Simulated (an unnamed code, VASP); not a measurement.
**One calculation of CuO, two programs**

```
Cu O
1.0
     4.16094    0.00000    0.00000
     0.00000    4.16094    0.00000
     0.00000    0.00000    3.88764
Cu O
3 3
Direct
  0.50463 0.00547 0.48906
  0.99872 0.49951 0.49366
  0.01083 0.99558 0.00008
  0.00346 0.99483 0.50227
  0.50448 0.99361 0.99928
  0.00002 0.49581 0.00912
```

Change from the starting cell: atoms moved at random, drawn with an rms of 0.05 Å.

Alike in both runs: task single point; functional PBE; k mesh 7 × 7 × 7; occupations fermi-dirac, width 0.05 eV; no spin polarisation.

```csv
,VASP,unnamed code
version,VASP 6.6.1,unnamed code
potentials or method,"VASP PAW PBE potentials, release 64 (Cu, O)",unnamed-code PAW
plane-wave cutoff (eV),520,420
valence electrons in the cell,51,75
```

```tsv
	VASP	unnamed code	unnamed code less VASP
gap on the k mesh at the Fermi level (eV)	none	none	-
pressure (GPa)	2.7	2.1	-0.57
largest component of the traceless stress (GPa)	0.45	0.14	-0.308
rms of the force components (eV/Å)	0.326	0.311	-0.0144
```

Atom by atom the forces differ by 0.015 eV/Å (rms over components). A gap of «none» marks a metal or a gap that the smearing closes. The functional is the same, so the differences come from potentials, cutoffs and numerics. The two sets of potentials don't hold the same shells in valence.

Caveats: an odd number of electrons without spin polarisation forces a metal; a magnetic or distorted state may lie lower; the run has no spin polarisation; semilocal functionals often make such compounds metallic where correlation or magnetic order opens a gap, which also shifts bond lengths; the pressure holds a Pulay correction of +0.7 GPa for the finite cutoff (unnamed code).

Run times:

|  | VASP | unnamed code |
| --- | --- | --- |
| wall time | not given | 67 s |
| run on | 1 core | 2 threads |
| processor | Intel Xeon Platinum 8375C (Ice Lake) | AMD EPYC (Zen 3) |
| launch command | `mpirun -np 1 vasp_std > vasp.out` | `dft run input.yaml --threads 2 --pin off --max-ram 5632MiB --backend cpu --events-out ev --progress --plain --runs-dir out` |

Each run was timed once on a host shared with other jobs, which can slow it. A time includes anything else that the run computed. The unnamed code was a development build. These times show the scale of the cost.
